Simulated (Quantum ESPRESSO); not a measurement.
# HfS2 (P-3m1) in Quantum ESPRESSO: settings compared, part 3 of 3

Quantum ESPRESSO 7.5. Earlier steps stand in the parts before.

## (4) Phonons, RPBE

Input file pw.in:

```
&CONTROL
  calculation = 'scf'
  prefix = 'pwscf'
  outdir = './tmp'
  pseudo_dir = './pseudo'
  tprnfor = .true.
  tstress = .true.
  disk_io = 'low'
/
&SYSTEM
  ibrav = 0
  nat = 3
  ntyp = 2
  ecutwfc = 58
  nbnd = 19
  input_dft = 'rpbe'
  occupations = 'smearing'
  smearing = 'fd'
  degauss = 0.00367493
/
&ELECTRONS
  conv_thr = 6d-10
  electron_maxstep = 120
  mixing_beta = 0.5
/
ATOMIC_SPECIES
Hf   178.4900 Hf.upf
S     32.0600 S.upf
CELL_PARAMETERS angstrom
   3.6396641800    0.0000000000    0.0000000000
  -1.8198320900    3.1520416411    0.0000000000
   0.0000000000    0.0000000000    6.0555624700
ATOMIC_POSITIONS crystal
Hf     0.0000000000    0.0000000000    0.0000000000
S      0.3333333333    0.6666666667    0.2360479500
S      0.6666666667    0.3333333333    0.7639520500
K_POINTS automatic
6 6 4 0 0 1
```

Input file relax.in:

```
&CONTROL
  calculation = 'vc-relax'
  prefix = 'pwscf'
  outdir = './tmp'
  pseudo_dir = './pseudo'
  tprnfor = .true.
  tstress = .true.
  disk_io = 'low'
  nstep = 40
  forc_conv_thr = 0.0001
  etot_conv_thr = 1d-06
/
&SYSTEM
  ibrav = 0
  nat = 3
  ntyp = 2
  ecutwfc = 58
  nbnd = 19
  input_dft = 'rpbe'
  occupations = 'smearing'
  smearing = 'fd'
  degauss = 0.00367493
/
&ELECTRONS
  conv_thr = 6d-10
  electron_maxstep = 120
  mixing_beta = 0.5
/
&IONS
  ion_dynamics = 'bfgs'
/
&CELL
  cell_dynamics = 'bfgs'
  press = 0
  press_conv_thr = 0.2
/
ATOMIC_SPECIES
Hf   178.4900 Hf.upf
S     32.0600 S.upf
CELL_PARAMETERS angstrom
   3.6396641800    0.0000000000    0.0000000000
  -1.8198320900    3.1520416411    0.0000000000
   0.0000000000    0.0000000000    6.0555624700
ATOMIC_POSITIONS crystal
Hf     0.0000000000    0.0000000000    0.0000000000
S      0.3333333333    0.6666666667    0.2360479500
S      0.6666666667    0.3333333333    0.7639520500
K_POINTS automatic
6 6 4 0 0 1
```

Input file scf2.in:

```
&CONTROL
  calculation = 'scf'
  prefix = 'pwscf'
  outdir = './tmp'
  pseudo_dir = './pseudo'
  tprnfor = .true.
  tstress = .true.
  disk_io = 'low'
/
&SYSTEM
  ibrav = 0
  nat = 3
  ntyp = 2
  ecutwfc = 58
  nbnd = 19
  input_dft = 'rpbe'
  occupations = 'fixed'
/
&ELECTRONS
  conv_thr = 1d-13
  electron_maxstep = 120
  mixing_beta = 0.5
  startingpot = 'file'
  startingwfc = 'file'
/
ATOMIC_SPECIES
Hf   178.4900 Hf.upf
S     32.0600 S.upf
CELL_PARAMETERS angstrom
   3.6874120078    0.0000000000    0.0000000000
  -1.8437060039    3.1933924730    0.0000000000
   0.0000000000    0.0000000000    6.9755864754
ATOMIC_POSITIONS crystal
Hf     0.0000000000    0.0000000000    0.0000000000
S      0.3333333333    0.6666666667    0.2064956143
S      0.6666666667    0.3333333333    0.7935043857
K_POINTS automatic
6 6 4 0 0 1
```

Input file ph.in:

```
phonons of HfS2
&INPUTPH
  prefix = 'pwscf'
  outdir = './tmp'
  tr2_ph = 1d-16
  fildyn = 'dyn'
  niter_ph = 60
  alpha_mix(1) = 0.7
  epsil = .true.
/
0.0000000000 0.0000000000 0.0000000000
```

Input file dynmat.in:

```
&INPUT
  fildyn = 'dyn'
  asr = 'crystal'
  lperm = .true.
  filout = 'dynmat.disp'
  fileig = 'dynmat.eig'
/
```

Input file dynmat_lo.in:

```
&INPUT
  fildyn = 'dyn'
  asr = 'crystal'
  filout = 'dynmat_lo.disp'
  fileig = 'dynmat_lo.eig'
  q(1) = 0
  q(2) = 0
  q(3) = 1
/
```

Potentials or basis: PseudoDojo 0.4.1 SR PBE standard.

Run with:

```bash
> OMP_NUM_THREADS=1 pw.x -in pw.in > pw.out
> OMP_NUM_THREADS=1 pw.x -in relax.in > relax.out
> OMP_NUM_THREADS=1 pw.x -in scf2.in > scf2.out
> OMP_NUM_THREADS=1 ph.x -in ph.in > ph.out
> OMP_NUM_THREADS=1 dynmat.x -in dynmat.in > dynmat.out
> OMP_NUM_THREADS=1 dynmat.x -in dynmat_lo.in > dynmat_lo.out
```

pw.out:

```text
This program is part of the open-source Quantum ESPRESSO suite
     for quantum simulation of materials; please cite
         "P. Giannozzi et al., J. Phys.:Condens. Matter 21 395502 (2009);
         "P. Giannozzi et al., J. Phys.:Condens. Matter 29 465901 (2017);
         "P. Giannozzi et al., J. Chem. Phys. 152 154105 (2020);
     in publications or presentations arising from this work. More details at

     IMPORTANT: XC functional enforced from input :
     Exchange-correlation= RPBE
                           (   1   4  44   4   0   0   0)
     Any further DFT definition will be discarded
     Please, verify this is what you really want

     Message from routine setup:
     using ibrav=0 with symmetry is DISCOURAGED, use correct ibrav instead

     G-vector sticks info
     --------------------
     sticks:   dense  smooth     PW     G-vecs:    dense   smooth      PW
     Sum         757     757    223                27991    27991    4453

[... 289 lines left out ...]
    13.6381  14.2891  15.2087

          k =-0.1667 0.4811-0.2254 (  3496 PWs)   bands (ev):

   -55.3222 -23.9807 -23.8964 -23.8854  -4.8658  -4.6424   2.4915   3.3591
     4.2685   4.6479   4.9179   5.5394   9.0026  10.2932  10.9477  12.4093
    13.7917  14.0944  14.6387

     the Fermi energy is     7.4157 ev

!    total energy              =    -157.41938610 Ry
     estimated scf accuracy    <          4.1E-10 Ry
     smearing contrib. (-TS)   =      -0.00000001 Ry
     internal energy E=F+TS    =    -157.41938609 Ry

     The total energy is F=E-TS. E is the sum of the following terms:
     one-electron contribution =     -60.03555992 Ry
     hartree contribution      =      37.12916438 Ry
     xc contribution           =     -41.39625005 Ry
     ewald contribution        =     -93.11674049 Ry

     convergence has been achieved in  10 iterations

     Forces acting on atoms (cartesian axes, Ry/au):

     atom    1 type  1   force =     0.00000000   -0.00000000    0.00000000
     atom    2 type  2   force =     0.00000000   -0.00000000    0.01022241
     atom    3 type  2   force =    -0.00000000    0.00000000   -0.01022241

     Total force =     0.014457     Total SCF correction =     0.000033

     Computing stress (Cartesian axis) and pressure

          total   stress  (Ry/bohr**3)                   (kbar)     P=       38.68
   0.00025018   0.00000000   0.00000000           36.80        0.00        0.00
   0.00000000   0.00025018   0.00000000            0.00       36.80        0.00
   0.00000000   0.00000000   0.00028849            0.00        0.00       42.44

=------------------------------------------------------------------------------=
   JOB DONE.
=------------------------------------------------------------------------------=
```

relax.out:

```text
This program is part of the open-source Quantum ESPRESSO suite
     for quantum simulation of materials; please cite
         "P. Giannozzi et al., J. Phys.:Condens. Matter 21 395502 (2009);
         "P. Giannozzi et al., J. Phys.:Condens. Matter 29 465901 (2017);
         "P. Giannozzi et al., J. Chem. Phys. 152 154105 (2020);
[... 595 lines left out ...]
  -0.00000000   0.00000419   0.00000000           -0.00        0.62        0.00
   0.00000000   0.00000000   0.00002504            0.00        0.00        3.68

=------------------------------------------------------------------------------=
   JOB DONE.
=------------------------------------------------------------------------------=
```

Hardware: 1 thread of Arm Neoverse V1, shared host.

What came out:

| Item | Value |
| --- | --- |
| Free energy | -2141.9029 eV |
| Relaxed volume | 27.38 Å³/atom |
| Relaxed cell | a = 3.687 Å, b = 3.687 Å, c = 6.976 Å, α = 90.00°, β = 90.00°, γ = 120.00° |
| Space group after relaxing (to 0.05 Å) | P-3m1 (No. 164) |
| Pressure after relaxing | 0.2 GPa |
| Electronic dielectric tensor (diagonal) | 8.90, 8.90, 3.01 |
| Born charges (mean of the diagonal) | Hf +5.06; S -2.62 e |
| Highest phonon frequency at Γ, LO-TO splitting left out | 311 cm⁻¹ |
| Static dielectric tensor (diagonal) | 44.19, 44.19, 3.24 |

Step by step:
| step | energy change (eV) | largest force (eV/Å) | pressure (GPa) | volume (Å³) |
| --- | --- | --- | --- | --- |
| 1 | 0.0000 | 0.2628 | 3.87 | 69.47 |
| 2 | -0.0250 | 0.0437 | 1.66 | 70.85 |
| 3 | -0.0325 | 0.2161 | 0.33 | 71.96 |
| 4 | -0.0364 | 0.2574 | -0.13 | 72.61 |
| 5 | -0.0424 | 0.2679 | -0.50 | 73.47 |
| 6 | -0.0510 | 0.2452 | -0.76 | 74.62 |
| 7 | -0.0621 | 0.1788 | -0.87 | 76.19 |
| 8 | -0.0738 | 0.0531 | -0.73 | 78.31 |
| 9 | -0.0812 | 0.1072 | -0.30 | 80.55 |
| 10 | -0.0849 | 0.1357 | -0.08 | 81.04 |
| 11 | -0.0914 | 0.1207 | 0.21 | 81.40 |
| 12 | -0.0944 | 0.0441 | 0.30 | 81.59 |
| 13 | -0.0946 | 0.0220 | 0.18 | 81.76 |
| 14 | -0.0948 | 0.0021 | 0.03 | 82.04 |
| 15 | -0.0948 | 0.0005 | 0.00 | 82.14 |

Final structure:
```xyz
3
Lattice="3.6874 0.0000 0.0000 -1.8437 3.1934 0.0000 0.0000 0.0000 6.9756" Properties=species:S:1:pos:R:3 pbc="T T T"
Hf    0.0000    0.0000    0.0000
S     0.0000    2.1289    1.4404
S     1.8437    1.0645    5.5352
```

Levels at points of the mesh, in eV from the valence-band top:
```tsv
k point	band 10	band 11	band 12	band 13	band 14	band 15
(0.00, 0.00, 0.12)	-0.49	0.00	0.00	2.20	2.20	2.92
```

Phonon frequencies in cm⁻¹ (negative: imaginary):
```csv
q point,frequencies
"(0.000, 0.000, 0.000)",-1 -1 2 134 134 246 246 299 311
```

Electronic dielectric tensor:
```
8.90 0.00 0.00
0.00 8.90 0.00
0.00 0.00 3.01
```

Born effective charge tensors (e):
atom 1, Hf
```
6.95 0.00 0.00
0.00 6.95 0.00
0.00 0.00 1.29
```
atom 2, S
```
-3.61  0.00  0.00
 0.00 -3.61  0.00
 0.00  0.00 -0.64
```
atom 3, S
```
-3.61  0.00  0.00
 0.00 -3.61  0.00
 0.00  0.00 -0.64
```

Optical modes at Γ, degenerate ones joined, polar ones without the macroscopic field:
```tsv
cm⁻¹	components	symmetry	active in	IR intensity, summed ((D/Å)²/amu)
134	2	Eu	IR	48.45
246	2	Eg	Raman	0.00
299	1	A2u	IR	0.81
311	1	A1g	Raman	0.00
```

Zone-centre frequencies without and with the macroscopic field along z (cm⁻¹):
|  | optical modes in rising order |
| --- | --- |
| without | 134 134 246 246 299 311 |
| with the field | 134 134 246 246 310 311 |

Static dielectric tensor, electrons and zone-centre modes:
```
44.19  0.00  0.00
 0.00 44.19  0.00
 0.00  0.00  3.24
```

Caveat: the mesh is thin for the dielectric tensor, Born charges and intensities, which usually come out too large; the potentials were made for another functional, which shifts forces and pressure; the volume moved by over 15 % at a fixed basis, so the end points are rough; the layers were relaxed without a dispersion term, so their spacing and the soft interlayer modes are unreliable; the Born charges break their sum rule by 0.18 e, a sign of too thin a mesh; this functional lacks dispersion, which binds the layers, so the pressure and a relaxed spacing across them are unreliable, and here the layers came unbound. Spin-orbit coupling is left out, which matters for the levels of Hf.

## (5) Summary

| task | level | potentials or basis | U | cell | k mesh | cutoff (eV) | start of the occupations | hubbard projectors | mixing beta | q mesh | pressure (GPa) |
| --- | --- | --- | --- | --- | --- | --- | --- | --- | --- | --- | --- |
| Hubbard U by linear response | PBEsol+U | PseudoDojo 0.4.1 SR PBEsol standard | Hf d U = 0.0001 eV | as given | 6 × 6 × 4 | 789 | default | ortho-atomic | 0.3 | 2 × 2 × 2 | -1.6 |
| phonons | PBE | JTH 2.0 PBE | - | relaxed | 6 × 6 × 4, shifted | 490 | - | - | 0.5 | - | 0.1 |
| phonons | RPBE | PseudoDojo 0.4.1 SR PBE standard | - | relaxed | 6 × 6 × 4, shifted | 789 | - | - | 0.5 | - | 0.2 |

Alike in all rows: no spin polarisation; smearing fermi-dirac 0.05 eV.

Caveats: this functional lacks dispersion, which binds the layers, so the pressure and a relaxed spacing across them are unreliable (some runs); the layers were relaxed without a dispersion term, so their spacing and the soft interlayer modes are unreliable (some runs); spin-orbit coupling is left out, which moves the levels of the heavy elements (some runs); the cutoff is low for these files, which shifts pressure and relaxed volume (some runs); the potentials were made for another functional, which shifts forces and pressure (some runs); the volume moved by over 15 % at a fixed basis, so the end points are rough (some runs); this functional lacks dispersion, which binds the layers, so the pressure and a relaxed spacing across them are unreliable, and here the layers came unbound (some runs).

Total energies depend on the potentials used, so only differences within one code and one set of settings carry meaning.

## (6) How close it comes

Step 2. A measured gap of HfS2 is 1.96 eV (indirect; quoted in “Stress-Tuned Optical Transitions in Layered 1T-MX2 (M=Hf, Zr, Sn; X=S, Se) Crystals”, 2022, pmc:9565717); the calculated 1.14 eV misses it by -0.82 eV. Spin-orbit coupling on Hf is left out. The value is that of PBEsol+U on a finite k mesh, which can miss the band edges, without temperature or zero-point motion. The cell is a database's relaxed one, not the measured one, which moves gaps too.
